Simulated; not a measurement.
## One relaxed cell of Rb₂TeO₃ at several levels

A database entry relaxed whole under r2SCAN at zero pressure (C2/m, No. 12):

```
Rb Te O
1.0
     5.81784   -3.21999   -0.18243
     5.81784    3.21999   -0.18243
    -0.24314    0.00000    7.50261
Rb Te O
4 2 6
Cartesian
  7.8960 0.0000 0.7523
  3.4965 0.0000 6.3854
  -0.1216 0.0000 3.7513
  0.0000 0.0000 0.0000
  3.8109 0.0000 2.4680
  7.5816 0.0000 4.6697
  9.3368 0.0000 5.2650
  2.0558 0.0000 1.8728
  4.4868 -1.4326 1.5022
  6.9057 -1.4326 5.6355
  6.9057 1.4326 5.6355
  4.4868 1.4326 1.5022
```

Its volume is 23.40 Å³ an atom, +2.9 % against the entry's 22.73, a cell as deposited in COD (1974).

Single points on this cell with plane-wave PAW DFT (r2SCAN 500 eV, hybrids 420 eV; fermi-dirac occupations of width 0.100 eV; no moments): r2SCAN on a 5×5×4 Γ-centred mesh; r2SCAN with spin-orbit coupling on a 2×2×2 Γ-centred mesh; HSE06 on a 4×4×2 Γ-centred mesh; PBE0 on a 4×4×2 Γ-centred mesh.

How do gap, pressure and charges move from level to level?

The runs give:

| level | gap (eV), or kind | pressure (GPa) | Bader charge of Rb (e) | Bader charge of Te (e) | Bader charge of O (e) |
| --- | --- | --- | --- | --- | --- |
| r2SCAN | 3.97 | 0.0 | +0.87 | +2.12 | -1.28 |
| r2SCAN with spin-orbit coupling | 3.96 | 0.0 | +0.87 | +2.11 | -1.28 |
| HSE06 | its mesh misses the band edges | -0.1 | +0.87 | +2.15 | -1.30 |
| PBE0 | its mesh misses the band edges | -0.1 | +0.87 | +2.15 | -1.30 |

Under r2SCAN the gap is 3.97 eV, over mesh and band path. Spin-orbit coupling moves the r2SCAN gap by -0.01 eV. The charge on Te goes from +2.12 to +2.15 e under HSE06.

Caveats: the relaxation kept the start's symmetry; hybrid pressures are good to a few tenths of a GPa; pressure is positive in compression.

Time and hardware: 5 timed runs behind this (inputs of 12 atoms) needed 89 s to 6.4 min of wall time each (median 4.5 min), on 4 threads of Intel Xeon Platinum 8488C (Sapphire Rapids). Launch command: `dft run input.yaml --threads 4 --pin off --max-ram 10240MiB --backend cpu --events-out ev --progress --plain --runs-dir out`. The hosts were shared, and the program was a development build.
